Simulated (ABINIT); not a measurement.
Input of an ABINIT 10.8.3 (patched build) run:

run.abi

```
# Pseudopotentials
pp_dirpath "./"
pseudos "Te.LDA_PW-JTH.xml, Pd.LDA_PW-JTH.xml"

# Structure
acell 3*1.0
rprim
     7.8463318421     0.0000000000     0.0000000000
    -3.9231659210     6.7951227018     0.0000000000
     0.0000000000     0.0000000000    10.7183376063
ntypat 2
znucl 52 46
natom 4
typat 1 1 2 2
xred
     0.6666666667     0.3333333333     0.7500000000
     0.3333333333     0.6666666667     0.2500000000
     0.0000000000     0.0000000000     0.5000000000
     0.0000000000     0.0000000000     0.0000000000

# Plane-wave basis
ecut 23.0
pawecutdg 45.0

# k points
kptopt 1
ngkpt 3 3 2
nshiftk 1
shiftk 0.0 0.0 0.0

# Exchange and correlation
ixc 7

# Bands and occupations
nband 29
occopt 3
tsmear 0.05 eV

# SCF cycle
nstep 100
tolvrs 1.0e-9

# Output
iomode 3
prtwf 0
prtden 0
prteig 0
prtebands 0
enunit 1
prtvol 2
```

Potentials or basis: JTH PAW LDA v2.0.

Launch:

```bash
$ abinit run.abi > log 2>&1
```

Task: What does it give for the pressure?

Result: -2.0 GPa.

Task: Predict the band gap on the k mesh.

Result: None (metal or under the smearing width).

Stress tensor (GPa, compression positive):
```
-1.14  0.00  0.00
 0.00 -1.14  0.00
 0.00  0.00 -3.82
```

Caveat: the k mesh is coarse (spacing up to 0.58 Å⁻¹), so the values aren't converged. The run has no spin-orbit coupling, so splittings on Te are missing.

Timing: the LDA single point behind this (4 atoms in its input) took 37 s on one thread of Arm Neoverse V1. The host was shared with other jobs.
